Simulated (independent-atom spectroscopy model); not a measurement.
Li₂RhO₃: electron backscattering and penetration

Material: Li₂RhO₃, density 5.181 g/cm³ (from a DFT-relaxed cell). Monte Carlo simulation with 6000 electron tracks, free-atom Dirac elastic cross sections and the Joy-Luo stopping power; no straggling, secondaries or channelling.

Beam tilt 0° from the normal.

```csv
beam (keV),backscatter coefficient,mean exit energy / beam energy,depth holding 99 % of tracks (nm),median deposition depth (nm),radius holding 90 % of exits (nm)
5,0.25,0.69,180,60,96
10,0.26,0.67,560,180,310
25,0.28,0.68,2500,810,1400
```

Run: 0.76 s of CPU time on 1 thread of Intel(R) Xeon(R) Processor @ 2.60GHz (shared host), peak memory 0.87 GiB.
